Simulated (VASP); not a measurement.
# AlP (F-43m) in VASP: further runs

Aim: see how the results for AlP move with the level of theory and the settings. Levels: r2SCAN, TB-mBJ, PBEsol, PBE+TS-HI. Tasks: band structure, optical spectrum.

All numbers are computed with VASP 6.6.1; they aren't measurements. Logs are shortened: lines on timing, memory, paths and dates and some standing lists are left out, and cuts for length are marked.

**What was measured.**

A printed reference work, data compilation reports, for a bulk crystal of AlP at 4.2 K: band gap 2.505 eV (indirect).

From a printed reference work, monograph, for a bulk crystal of AlP at 300 K: band gap 2.45 eV.

How close the calculation comes is told below.

## Step 1: The structure

Symmetry: F-43m, No. 216, cubic system. Conventional cell: a = 5.451 Å, b = 5.451 Å, c = 5.451 Å, α = 90.00°, β = 90.00°, γ = 90.00°. Around P (site symmetry -43m) lie 4 Al at 2.36 Å. Around Al (site symmetry -43m) lie 4 P at 2.36 Å.

## Step 2: Band structure, r2SCAN

Contents of INCAR:

```
PREC     = Accurate       # precision mode
ENCUT    = 520            # plane-wave cutoff, eV
EDIFF    = 1E-7           # SCF threshold, eV
ISMEAR   = 0              # smearing method
SIGMA    = 0.02           # smearing width, eV
LREAL    = False          # projectors in reciprocal space
LASPH    = True           # aspherical terms in the spheres
NELM     = 100            # most SCF steps
ALGO     = Normal         # electronic algorithm
ISIF     = 2              # what is computed and relaxed
LWAVE    = False          # write WAVECAR
LCHARG   = False          # write CHGCAR
METAGGA  = R2SCAN         # meta-GGA
LMIXTAU  = True
```

Contents of KPOINTS:

```
regular mesh
0
Gamma
  8 8 8
```

Contents of POSCAR:

```
AlP
1.0
    0.0000000000      2.7255000000      2.7255000000
    2.7255000000      0.0000000000      2.7255000000
    2.7255000000      2.7255000000      0.0000000000
P Al
1 1
Direct
    0.7500000000      0.7500000000      0.7500000000
    0.0000000000      0.0000000000      0.0000000000
```

Contents of KPOINTS_OPT:

```
path GXWKGLUWLK,UX
15
line-mode
reciprocal
 0.0000000000  0.0000000000  0.0000000000  G
 0.5000000000  0.0000000000  0.5000000000  X

 0.5000000000  0.0000000000  0.5000000000  X
 0.5000000000  0.2500000000  0.7500000000  W

 0.5000000000  0.2500000000  0.7500000000  W
 0.3750000000  0.3750000000  0.7500000000  K

 0.3750000000  0.3750000000  0.7500000000  K
 0.0000000000  0.0000000000  0.0000000000  G

 0.0000000000  0.0000000000  0.0000000000  G
 0.5000000000  0.5000000000  0.5000000000  L

 0.5000000000  0.5000000000  0.5000000000  L
 0.6250000000  0.2500000000  0.6250000000  U

 0.6250000000  0.2500000000  0.6250000000  U
 0.5000000000  0.2500000000  0.7500000000  W

 0.5000000000  0.2500000000  0.7500000000  W
 0.5000000000  0.5000000000  0.5000000000  L

 0.5000000000  0.5000000000  0.5000000000  L
 0.3750000000  0.3750000000  0.7500000000  K

 0.6250000000  0.2500000000  0.6250000000  U
 0.5000000000  0.0000000000  0.5000000000  X
```

Potentials or basis: VASP PAW PBE potentials, release 64 (P, Al).

Started as:

```console
$ cat potpaw_PBE.64/P/POTCAR potpaw_PBE.64/Al/POTCAR > POTCAR
$ mpirun -np 1 vasp_std > vasp.out
```

OUTCAR:

```text
PREC = Accurate
   ENCUT = 520
   EDIFF = 1E-7
   ISMEAR = 0
   LREAL = False
   LASPH = True
   NELM = 100
   ISIF = 2
   METAGGA = R2SCAN

 ion  position               nearest neighbor table
   1  0.750  0.750  0.750-   2 2.36   2 2.36   2 2.36   2 2.36
   2  0.000  0.000  0.000-   1 2.36   1 2.36   1 2.36   1 2.36

  LATTYP: Found a face centered cubic cell.
 ALAT       =     5.4510000000

  Lattice vectors:

 A1 = (   0.0000000000,   2.7255000000,   2.7255000000)
 A2 = (   2.7255000000,   0.0000000000,   2.7255000000)
 A3 = (   2.7255000000,   2.7255000000,   0.0000000000)

Analysis of symmetry for initial positions (statically):
=====================================================================
 Subroutine PRICEL returns:
 Original cell was already a primitive cell.

 Routine SETGRP: Setting up the symmetry group for a
 face centered cubic supercell.

 Subroutine GETGRP returns: Found 24 space group operations
 (whereof 24 operations were pure point group operations)
 out of a pool of 48 trial point group operations.

The static configuration has the point symmetry T_d .

Analysis of symmetry for dynamics (positions and initial velocities):
=====================================================================
 Subroutine PRICEL returns:
 Original cell was already a primitive cell.

 Routine SETGRP: Setting up the symmetry group for a
 face centered cubic supercell.

 Subroutine GETGRP returns: Found 24 space group operations
 (whereof 24 operations were pure point group operations)
 out of a pool of 48 trial point group operations.

The dynamic configuration has the point symmetry T_d .

 Subroutine INISYM returns: Found 24 space group operations
 (whereof 24 operations are pure point group operations),
 and found     1 'primitive' translations

----------------------------------------------------------------------------------------

                                     Primitive cell

  volume of cell :      40.4919

  direct lattice vectors                    reciprocal lattice vectors
     0.000000000  2.725500000  2.725500000    -0.183452578  0.183452578  0.183452578
     2.725500000  0.000000000  2.725500000     0.183452578 -0.183452578  0.183452578
     2.725500000  2.725500000  0.000000000     0.183452578  0.183452578 -0.183452578

  length of vectors
     3.854439064  3.854439064  3.854439064     0.317749185  0.317749185  0.317749185

  position of ions in fractional coordinates (direct lattice)
     0.750000000  0.750000000  0.750000000
     0.000000000  0.000000000  0.000000000

  ion indices of the primitive-cell ions
   primitive index   ion index
                 1           1
                 2           2

----------------------------------------------------------------------------------------

 KPOINTS: regular mesh

Automatic generation of k-mesh.
 Grid dimensions read from file:
 generate k-points for:    8    8    8

 Generating k-lattice:

  Cartesian coordinates                     Fractional coordinates (reciprocal lattice)
    -0.022931572  0.022931572  0.022931572     0.125000000  0.000000000  0.000000000
     0.022931572 -0.022931572  0.022931572     0.000000000  0.125000000  0.000000000
     0.022931572  0.022931572 -0.022931572     0.000000000  0.000000000  0.125000000

  Length of vectors
     0.039718648  0.039718648  0.039718648

  Shift w.r.t. Gamma in fractional coordinates (k-lattice)
     0.000000000  0.000000000  0.000000000

 Subroutine IBZKPT returns following result:
 ===========================================

 Found     29 irreducible k-points:

 Following reciprocal coordinates:
            Coordinates               Weight
  0.000000  0.000000  0.000000      1.000000
  0.125000  0.000000  0.000000      8.000000
  0.250000  0.000000  0.000000      8.000000
  0.375000  0.000000  0.000000      8.000000
  0.500000  0.000000  0.000000      4.000000
  0.125000  0.125000  0.000000      6.000000
[... 16 lines left out ...]
  0.500000  0.250000  0.125000     48.000000
 -0.375000  0.250000  0.125000     24.000000
 [... further k-points ...]
   k-points           NKPTS =     29   k-points in BZ     NKDIM =     29   number of bands    NBANDS=      8
   number of dos      NEDOS =    301   number of ions     NIONS =      2
   total plane-waves  NPLWV =  27000
   dimension x,y,z NGX =    30 NGY =   30 NGZ =   30
   dimension x,y,z NGXF=    60 NGYF=   60 NGZF=   60
   ions per type =               1   1
   NGX,Y,Z   is equivalent  to a cutoff of  12.94, 12.94, 12.94 a.u.
   NGXF,Y,Z  is equivalent  to a cutoff of  25.88, 25.88, 25.88 a.u.
 SYSTEM =  unknown system
   PREC   = accura    normal or accurate (medium, high low for compatibility)
   ISTART =      0    job   : 0-new  1-cont  2-samecut
   ICHARG =      2    charge: 1-file 2-atom 10-const
   ISPIN  =      1    spin polarized calculation?
   LNONCOLLINEAR =      F non collinear calculations
   LSORBIT =      F    spin-orbit coupling
   LASPH  =      T    aspherical Exc in radial PAW
   ENCUT  =  520.0 eV  38.22 Ry    6.18 a.u.   7.17  7.17  7.17*2*pi/ulx,y,z
   NELM   =    100;   NELMIN=  2; NELMDL= -5     # of ELM steps
   EDIFF  = 0.1E-06   stopping-criterion for ELM
   LREAL  =      F    real-space projection
   EDIFFG = 0.1E-05   stopping-criterion for IOM
   NSW    =      0    number of steps for IOM
   IBRION =     -1    ionic relax: 0-MD 1-quasi-New 2-CG
   NFREE  =      0    steps in history (QN), initial steepest desc. (CG)
   ISIF   =      2    stress and relaxation
   ISYM   =      2    0-nonsym 1-usesym 2-fastsym
   POTIM  = 0.5000    time-step for ionic-motion
   TEBEG  =    0.0;   TEEND  =   0.0 temperature during run
   PSTRESS=    0.0 pullay stress
   NELECT =       8.0000    total number of electrons
   NUPDOWN=      -1.0000    fix difference up-down
   EMIN   =  10.00;   EMAX   =-10.00  energy-range for DOS
   EFERMI =   0.00;   METHOD = LEGACY
   ISMEAR =     0;   SIGMA  =   0.02  broadening in eV -4-tet -1-fermi 0-gaus
   EFERMI_NEDOS =   21; number of points for ismear=-14 and -15
   IALGO  =     38    algorithm
   IMIX   =      4    mixing-type and parameters
     AMIX     =   0.40;   BMIX     =  1.00
     AMIX_MAG =   1.60;   BMIX_MAG =  1.00
  volume/ion in A,a.u.               =      20.25       136.63
  Fermi-wavevector in a.u.,A,eV,Ry     =   0.953488  1.801831 12.369596  0.909140
  Thomas-Fermi vector in A             =   2.082148
   LORBIT       =      0    0 simple, 1 ext, 2 COOP (PROOUT), +10 PAW based schemes
   METAGGA = R2SCAN    functional components
   LHFCALC =     F    Hartree Fock is set to
   AEXX    =    0.0000 exact exchange contribution
   IVDW    =     0    specifies the selected vdW correction
   LEPSILON=     F    determine dielectric tensor
   LRPA    =     F    only Hartree local field effects (RPA)
 non-spin polarized calculation
 Gauss-broadening in eV      SIGMA  =   0.02
  energy-cutoff  :      520.00
  volume of cell :       40.49
 maximum number of plane-waves:      1106
 NGX is ok and might be reduce to    30
   NGX = 15   NGY = 15   NGZ = 15

 number of electron       7.9999999 magnetization

 Free energy of the ion-electron system (eV)
  ---------------------------------------------------
  ext. energy  EPLUGINS =         0.00000000
  ---------------------------------------------------
  free energy    TOTEN  =       -17.20789708 eV

  energy without entropy =      -17.20789708  energy(sigma->0) =      -17.20789708

 E-fermi :   4.5620     XC(G=0):  -9.6503

 val. band max:        4.4525807903   @ k =   0.0000   0.0000   0.0000
 cond. band min:       6.3534950795   @ k =   0.5000   0.5000   0.0000
 fundamental gap:      1.9009142892
 Fermi energy:         4.5620213823

 k-point     1 :       0.0000    0.0000    0.0000
  band No.  band energies     occupation
      1      -7.5656      2.00000
      2       4.4526      2.00000
      3       4.4526      2.00000
      4       4.4526      2.00000
      5       8.5015      0.00000
      6       9.4367      0.00000
      7       9.4367      0.00000
      8       9.4367      0.00000

 k-point     2 :       0.1250    0.0000    0.0000
  band No.  band energies     occupation
      1      -7.3847      2.00000
      2       3.2371      2.00000
      3       4.2998      2.00000
      4       4.2998      2.00000
      5       8.7765      0.00000
      6       9.7349      0.00000
      7       9.7349      0.00000
      8      10.1116      0.00000

 k-point     3 :       0.2500    0.0000    0.0000
  band No.  band energies     occupation
      1      -6.8758      2.00000
      2       1.2188      2.00000
      3       3.9941      2.00000
      4       3.9941      2.00000
      5       8.3270      0.00000
      6      10.0465      0.00000
      7      10.0465      0.00000
      8      12.0962      0.00000

 k-point     4 :       0.3750    0.0000    0.0000
  band No.  band energies     occupation
      1      -6.1935      2.00000
      2      -0.4976      2.00000
      3       3.7478      2.00000
      4       3.7478      2.00000
      5       7.9390      0.00000
      6       9.8315      0.00000
      7       9.8315      0.00000
      8      13.3372      0.00000

 k-point     5 :       0.5000    0.0000    0.0000
  band No.  band energies     occupation
      1      -5.8082      2.00000
      2      -1.2417      2.00000
      3       3.6581      2.00000
      4       3.6581      2.00000
      5       7.8004      0.00000
      6       9.6772      0.00000
      7       9.6772      0.00000
      8      13.4214      0.00000
[... 177 lines left out ...]
 k-point    22 :       0.3750    0.2500    0.1250
  band No.  band energies     occupation
      1      -6.4451      2.00000
      2       0.8939      2.00000
      3       2.5029      2.00000
      4       3.5123      2.00000
      5       8.7279      0.00000
      6       9.8256      0.00000
      7      10.3774      0.00000
      8      11.8269      0.00000

 k-point    23 :       0.5000    0.2500    0.1250
  band No.  band energies     occupation
      1      -5.8205      2.00000
      2      -0.2720      2.00000
      3       1.9263      2.00000
      4       3.1143      2.00000
      5       8.8319      0.00000
      6       9.7385      0.00000
      7      11.0308      0.00000
      8      12.1319      0.00000

 k-point    24 :      -0.3750    0.2500    0.1250
  band No.  band energies     occupation
      1      -5.4798      2.00000
      2      -0.8589      2.00000
      3       1.7920      2.00000
      4       2.9181      2.00000
      5       8.8250      0.00000
      6       9.4639      0.00000
      7      11.9040      0.00000
      8      12.7589      0.00000

 [... further k-points ...]
[... 5 lines left out ...]
  --------------------------------------------------------------------------------------
  -------------------------------------------------------------------------------------
  Total        0.2776050      0.2776050      0.2776050      0.0000000      0.0000000     -0.0000000
  in kB       10.9842238     10.9842238     10.9842238      0.0000000      0.0000000     -0.0000000
  external PRESSURE =      10.9842238 kB  Pullay stress =       0.0000000 kB

 VOLUME and BASIS-vectors are now :
 -----------------------------------------------------------------------------
  energy-cutoff  :      520.00
  volume of cell :       40.49
      direct lattice vectors                 reciprocal lattice vectors
     0.000000000  2.725500000  2.725500000    -0.183452578  0.183452578  0.183452578
     2.725500000  0.000000000  2.725500000     0.183452578 -0.183452578  0.183452578
     2.725500000  2.725500000  0.000000000     0.183452578  0.183452578 -0.183452578

 POSITION                                       TOTAL-FORCE (eV/Angst)
 -----------------------------------------------------------------------------------
      4.08825      4.08825      4.08825        -0.000000     -0.000000     -0.000000
      0.00000      0.00000      0.00000         0.000000      0.000000      0.000000
 -----------------------------------------------------------------------------------
    total drift:                               -0.000004     -0.000004     -0.000004

  FREE ENERGIE OF THE ION-ELECTRON SYSTEM (eV)
  ---------------------------------------------------
  free  energy   TOTEN  =       -17.2078970763 eV

  energy  without entropy=      -17.2078970763  energy(sigma->0) =      -17.20789708
```

Wall time 71 s (1 thread of AMD EPYC 9R45 (Zen 5), shared host); peak memory 0.14 GiB.

What came out:

```yaml
Free_energy: -17.2079 eV
Pressure: 1.1 GPa
Band_gap_on_the_k_mesh: 1.90 eV, indirect (least direct gap 4.05 eV)
Band_gap_along_the_path: 1.90 eV, indirect (least direct gap 4.05 eV)
```

Levels at the corners of the path, in eV from the valence-band top:
```tsv
point	band 1	band 2	band 3	band 4	band 5	band 6	band 7	band 8
Γ	-12.02	0.00	0.00	0.00	4.05	4.98	4.98	4.98
X	-9.57	-5.45	-2.19	-2.19	1.90	2.85	12.04	12.04
X	-9.57	-5.45	-2.19	-2.19	1.90	2.85	12.04	12.05
W	-9.51	-5.03	-3.29	-2.89	4.71	6.54	6.61	6.98
W	-9.51	-5.03	-3.29	-2.89	4.71	6.54	6.61	6.98
K	-9.60	-5.14	-3.54	-1.80	2.80	5.58	9.12	9.44
K	-9.60	-5.14	-3.54	-1.80	2.80	5.58	9.12	9.44
Γ	-12.02	0.00	0.00	0.00	4.05	4.98	4.98	4.98
Γ	-12.02	0.00	0.00	0.00	4.05	4.98	4.98	4.98
L	-10.26	-5.69	-0.79	-0.79	3.35	5.22	5.22	8.97
L	-10.26	-5.69	-0.79	-0.79	3.35	5.22	5.22	8.97
U	-9.60	-5.14	-3.54	-1.80	2.80	5.58	9.12	9.44
U	-9.60	-5.14	-3.54	-1.80	2.80	5.58	9.12	9.44
W	-9.51	-5.03	-3.29	-2.89	4.71	6.54	6.61	6.98
W	-9.51	-5.03	-3.29	-2.89	4.71	6.54	6.61	6.98
L	-10.26	-5.69	-0.79	-0.79	3.35	5.22	5.22	8.97
L	-10.26	-5.69	-0.79	-0.79	3.35	5.22	5.22	8.97
K	-9.60	-5.14	-3.54	-1.80	2.80	5.58	9.12	9.44
U	-9.60	-5.14	-3.54	-1.80	2.80	5.58	9.12	9.44
X	-9.57	-5.45	-2.19	-2.19	1.90	2.85	12.04	12.08
```

Caveat: the PAW data sets were made with another functional, which shifts forces and pressure a little.

## Step 3: Band structure, TB-mBJ

POSCAR is that of step 2.

Contents of INCAR.step1:

```
PREC     = Accurate       # precision mode
ENCUT    = 520            # plane-wave cutoff, eV
EDIFF    = 1E-5           # SCF threshold, eV
ISMEAR   = 0              # smearing method
SIGMA    = 0.02           # smearing width, eV
LREAL    = False          # projectors in reciprocal space
LASPH    = True           # aspherical terms in the spheres
NELM     = 100            # most SCF steps
ALGO     = Normal         # electronic algorithm
ISIF     = 2              # what is computed and relaxed
LWAVE    = True           # write WAVECAR
LCHARG   = False          # write CHGCAR
GGA      = PE             # functional
```

Contents of INCAR.step2:

```
PREC     = Accurate       # precision mode
ENCUT    = 520            # plane-wave cutoff, eV
EDIFF    = 1E-7           # SCF threshold, eV
ISMEAR   = 0              # smearing method
SIGMA    = 0.02           # smearing width, eV
LREAL    = False          # projectors in reciprocal space
LASPH    = True           # aspherical terms in the spheres
NELM     = 100            # most SCF steps
ALGO     = Normal         # electronic algorithm
ISIF     = 2              # what is computed and relaxed
LWAVE    = False          # write WAVECAR
LCHARG   = False          # write CHGCAR
METAGGA  = MBJ            # meta-GGA
ISTART   = 1
```

KPOINTS is that of step 2.

KPOINTS_OPT is that of step 2.

Potentials or basis: VASP PAW PBE potentials, release 64 (P, Al).

Started as:

```console
$ cat potpaw_PBE.64/P/POTCAR potpaw_PBE.64/Al/POTCAR > POTCAR
$ cp INCAR.step1 INCAR
$ mpirun -np 1 vasp_std > vasp.out
$ cp INCAR.step2 INCAR
$ mpirun -np 1 vasp_std > vasp.out
```

Wall time 34 s (1 thread of AMD EPYC 9R45 (Zen 5), shared host); peak memory 0.15 GiB.

The run converged. Its results:

| Property | Result |
| --- | --- |
| Band gap on the k mesh | 2.39 eV, indirect (least direct gap 4.31 eV) |
| Band gap along the path | 2.39 eV, indirect (least direct gap 4.31 eV) |

Levels at the corners of the path, in eV from the valence-band top:
| point | band 1 | band 2 | band 3 | band 4 | band 5 | band 6 | band 7 | band 8 |
| --- | --- | --- | --- | --- | --- | --- | --- | --- |
| Γ | -11.37 | 0.00 | 0.00 | 0.00 | 4.31 | 5.23 | 5.23 | 5.23 |
| X | -9.09 | -5.10 | -2.01 | -2.01 | 2.39 | 3.18 | 12.16 | 12.17 |
| X | -9.09 | -5.10 | -2.01 | -2.01 | 2.39 | 3.18 | 12.16 | 12.16 |
| W | -9.04 | -4.72 | -2.98 | -2.60 | 4.99 | 6.68 | 6.74 | 7.21 |
| W | -9.04 | -4.72 | -2.98 | -2.60 | 4.99 | 6.68 | 6.74 | 7.21 |
| K | -9.12 | -4.82 | -3.20 | -1.65 | 3.21 | 5.78 | 9.27 | 9.42 |
| K | -9.12 | -4.82 | -3.20 | -1.65 | 3.21 | 5.78 | 9.27 | 9.42 |
| Γ | -11.37 | 0.00 | 0.00 | 0.00 | 4.31 | 5.23 | 5.23 | 5.23 |
| Γ | -11.37 | 0.00 | 0.00 | 0.00 | 4.31 | 5.23 | 5.23 | 5.23 |
| L | -9.74 | -5.28 | -0.74 | -0.74 | 3.60 | 5.53 | 5.53 | 9.28 |
| L | -9.74 | -5.28 | -0.74 | -0.74 | 3.60 | 5.53 | 5.53 | 9.28 |
| U | -9.12 | -4.82 | -3.20 | -1.65 | 3.21 | 5.78 | 9.27 | 9.42 |
| U | -9.12 | -4.82 | -3.20 | -1.65 | 3.21 | 5.78 | 9.27 | 9.42 |
| W | -9.04 | -4.72 | -2.98 | -2.60 | 4.99 | 6.68 | 6.74 | 7.21 |
| W | -9.04 | -4.72 | -2.98 | -2.60 | 4.99 | 6.68 | 6.74 | 7.21 |
| L | -9.74 | -5.28 | -0.74 | -0.74 | 3.60 | 5.53 | 5.53 | 9.28 |
| L | -9.74 | -5.28 | -0.74 | -0.74 | 3.60 | 5.53 | 5.53 | 9.28 |
| K | -9.12 | -4.82 | -3.20 | -1.65 | 3.21 | 5.78 | 9.27 | 9.42 |
| U | -9.12 | -4.82 | -3.20 | -1.65 | 3.21 | 5.78 | 9.27 | 9.42 |
| X | -9.09 | -5.10 | -2.01 | -2.01 | 2.39 | 3.18 | 12.16 | 12.17 |

Caveat: the PAW data sets were made with another functional, which shifts forces and pressure a little.

(Part 1 of 3 ends here.)
